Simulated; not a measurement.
LiF (Griceite): the effect of functional

The system is LiF (Griceite).

```
CELL_PARAMETERS angstrom
0.00000 2.02734 2.02734
2.02734 0.00000 2.02734
2.02734 2.02734 0.00000
ATOMIC_POSITIONS crystal
F 0.50000 0.50000 0.50000
Li 0.00000 0.00000 0.00000
```

The cell isn't the ideal one: volume scaled by 1.02.

Alike in all runs:

- Program: an electronic-structure code
- Task: single point
- Potentials or basis: all-electron LAPW, scalar-relativistic
- Basis error allowed: 0.001 eV/atom
- k mesh: 11 × 11 × 11
- Occupations: fermi-dirac, width 0.05 eV
- Spin: no spin polarisation

| functional | cutoff | gap on the mesh (eV) | pressure (GPa) |
| --- | --- | --- | --- |
| LDA | 283 eV (chosen from the basis error) | ? | ? |
| PBEsol | 283 eV (chosen from the basis error) | 8.73 | -2.5 |
| r2SCAN | 284 eV (chosen from the basis error) | 9.88 | -3.4 |

What does the run with functional LDA give?

gap on the mesh 8.65 eV; pressure -7.5 GPa.

Caveats: an odd mesh through Γ misses points on the zone boundary, where band edges often lie.

Runs at the PBE level aren't shown here.

Wall times with 2 atoms in the input: PBEsol single point, 4.5 s; LDA single point, 5 s; r2SCAN single point, 8.3 s. They ran on one thread of AMD EPYC 7R43 (Zen 3). This isn't a like-for-like benchmark. The hosts were shared, and the program was a development build.
